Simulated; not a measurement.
Relaxed structure of COS on the (100) surface of Al, one molecule per 71.4 Å² (the molecule's atoms stand last):

```xyz
39
Lattice="8.4486 0.0000 0.0000 0.0000 8.4486 0.0000 0.0000 0.0000 23.9741" Properties=species:S:1:pos:R:3 pbc="T T T"
Al    1.4081    1.4081    8.0000
Al    1.4081    4.2243    8.0000
Al    1.4081    7.0405    8.0000
Al    4.2243    1.4081    8.0000
Al    4.2243    4.2243    8.0000
Al    4.2243    7.0405    8.0000
Al    7.0405    1.4081    8.0000
Al    7.0405    4.2243    8.0000
Al    7.0405    7.0405    8.0000
Al    2.8162    2.8162    9.9914
Al    2.8162    5.6324    9.9914
Al    2.8162    0.0000    9.9914
Al    5.6324    2.8162    9.9914
Al    5.6324    5.6324    9.9914
Al    5.6324    0.0000    9.9914
Al    0.0000    2.8162    9.9914
Al    0.0000    5.6324    9.9914
Al    0.0000    0.0000    9.9914
Al    4.2261    4.2253   12.2059
Al    4.2249    7.0411   12.2019
Al    4.2251    1.4096   12.2017
Al    7.0410    4.2253   12.2062
Al    7.0413    7.0408   12.2008
Al    7.0413    1.4100   12.2006
Al    1.4089    4.2255   12.2068
Al    1.4097    7.0412   12.2047
Al    1.4097    1.4105   12.2037
Al    5.6334    5.6318   14.3022
Al    5.6336    0.0003   14.3053
Al    5.6334    2.8126   14.3056
Al    0.0000    5.6358   14.3093
Al    0.0000    0.0022   14.2950
Al    0.0015    2.8175   14.3091
Al    2.8183    5.6359   14.3101
Al    2.8188    0.0020   14.3000
Al    2.8172    2.8179   14.3092
O    -0.3359   -0.2746   18.1290
C    -1.4902   -0.2910   17.9485
S    -3.0345   -0.3121   17.6733
```

These are results of DFT PBE+D3(BJ), scalar-relativistic, plane waves, PAW, not measurements. Plane waves to 420 eV, a k mesh through Γ of 3×3×1 on the computed 39-atom cell and Gaussian smearing (0.10 eV); no spin polarisation. The cell repeats along c with a dipole correction in the vacuum.

The slab and the molecular layer are also computed alone at these places.

(1) How does the adsorption energy per molecule split into interaction and deformation?

(2) How much charge moves across the plane at z = 15.99 Å, midway between slab and molecule?

Spin polarisation was left out, and a magnetic state may lie lower.

## Answers

(1) E_ads = -0.222 eV: interaction of the rigid parts -0.224 eV, deformation of the slab +0.006 eV, deformation of the molecule with its lateral interactions -0.004 eV.

(2) About 0.02 electrons a cell move down to the slab; half the integral of |Δρ| is 0.08 e.

Wall-clock times, where recorded: PBE+D3(BJ) cell relaxation, 2.6 s on 2 threads; PBE+D3(BJ) single point (3 runs, 3 to 39 atoms), 5.9 to 28 s each on 4 threads; PBE+D3(BJ) relaxation (5 runs, 3 to 39 atoms), 15 s to 8.7 min each on 4 threads. They ran on various Arm Neoverse and Intel Xeon processors. Launch command of the longest: `dft run input.yaml --threads 4 --pin off --max-ram 10240MiB --backend cpu --events-out ev --progress --plain --runs-dir out`. This isn't a like-for-like benchmark. The hosts were shared, and the program was a development build.
